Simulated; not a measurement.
Gradients and hyperfine constants around a point defect in BeCl2 with a Cl vacancy

Defect: a Cl vacancy, neutral cell, 26 atoms; a cell of BeCl2 (space group P3_221) built from a structure deposited in the COD, with all atoms left at the host's positions.

```xyz
26
Lattice="11.5159 0.0000 0.0000 -5.7580 9.9731 0.0000 0.0000 0.0000 8.4008" Properties=species:S:1:pos:R:3 pbc="T T T"
Be   -2.3696    4.1043    7.0007
Be    3.3883    5.8688    4.2004
Be    4.7392    0.0000    1.4001
Be    0.1858    5.5588    5.3878
Be    0.8510    7.3546    2.5875
Be   -1.0368    7.0328    8.1881
Be    4.7211    2.9403    3.0130
Be    6.6090    2.6185    0.2128
Be    5.9438    4.4143    5.8133
Cl    3.5747    1.4225    2.2600
Cl    8.4966    2.3845    7.8606
Cl    5.2026    6.1661    5.0603
Cl    2.1766    5.3585    5.7573
Cl    0.0291    9.1788    2.9570
Cl   -2.2057    5.4089    0.1567
Cl    0.8473    6.9842    0.5908
Cl   -0.7142    7.2148    6.1914
Cl    6.6053    2.9889    2.2095
Cl    5.6248    4.2259    7.8100
Cl    5.0438    2.7583    5.0098
Cl    3.5523    4.5642    2.6436
Cl    5.7871    0.7942    8.2441
Cl    7.9346    4.6146    5.4439
Cl   -0.5554    3.8070    6.1408
Cl    2.7387    7.5886    3.3406
Cl   -2.1833    8.5506    0.5403
```

Atom numbers follow the list; atoms alike are taken as one site, whose name carries the number of the first.

The vacancy sits at fractional position (0.2766, 0.5763, 0.4037).

Level of theory: DFT, PBE, plane waves and PAW, scalar-relativistic, collinear spin, 420 eV cutoff, Γ-centred 2×2×2 k-points, Fermi–Dirac smearing 0.01 eV. Start moments as typed (μB): 0 0 0 0.5 0.5 0 0 0 0 0 0 0 0 0 0 0 0 0 0 0 0 0 0 0 0 0 by atom.

Conventions: |V_zz| ≥ |V_yy| ≥ |V_xx|, η = (V_xx − V_yy)/V_zz, C_Q = eQV_zz/h.

Moments used: Q(9Be) = 52.88 mb; Q(35Cl) = -81.12 mb.

A_iso = (2μ₀/3) g_e μB g_N μN ρ_s(0)/(2S h), the Fermi-contact part, from the all-electron spin density at the nucleus; none is given for heavy atoms that carry spin.

Question: List the sites by distance from the defect with their parameters.

Answer: The cell carries 1 unpaired electron (S = 1/2).

```csv
site,atoms alike,distance (Å),V_zz (10²¹ V/m²),η,C_Q (MHz),m (μB),A_iso (MHz)
Be4,1,2.03,0.20,0.15,0.262,0.09,-52.5 (9Be)
Be5,1,2.05,0.14,0.66,0.180,0.09,-54.3 (9Be)
Cl17,1,3.21,12.35,0.89,-24.2,0.01,45.2 (35Cl)
Cl16,1,3.21,-11.11,0.97,21.8,0.01,10.4 (35Cl)
Cl13,1,3.33,-11.31,0.99,22.2,0.01,9.8 (35Cl)
Cl24,1,3.39,11.35,0.96,-22.3,0.01,6.8 (35Cl)
Cl25,1,3.41,-11.83,0.85,23.2,0.02,12.6 (35Cl)
Cl14,1,3.46,11.69,0.81,-22.9,0.01,16.8 (35Cl)
Be2,1,3.62,0.11,0.26,0.136,0.00,-2.1 (9Be)
Be8,1,6.53,0.095,0.22,0.121,0.00,0.0 (9Be)
Cl19,1,7.16,11.33,0.99,-22.2,0.00,0.3 (35Cl)
```

The nearest sites are listed, then the nearest (where missing) and the farthest of each element: 11 of 26 sites, with |V_zz| up to 11.74 on the others.

In the pure host the sites of Be and Cl aren't cubic and carry a gradient already, which isn't given here, so their values aren't the defect's effect alone.

The defect repeats with the cell of 26 atoms, so it feels its images. Cl19 lies about as near to a second image as to the first, so V_zz and η there (zeros too) aren't those beside a lone defect. The neighbours have not yet relaxed around the defect (largest force 0.42 eV/Å), and relaxing can change the values around it severalfold. Where η is near 1 the sign of V_zz means little. Semilocal functionals spread defect spins too far and underestimate core polarisation.

Time and hardware: the run behind this (26 atoms in its input) took 38 s (wall time) on 4 threads of Arm Neoverse V2, with a peak memory of 2.8 GiB. Launch command: `dft run input.yaml --threads 4 --pin off --max-ram 8192MiB --backend cpu --events-out ev --progress --plain --runs-dir out`. The machine was shared, and the program was a development build.
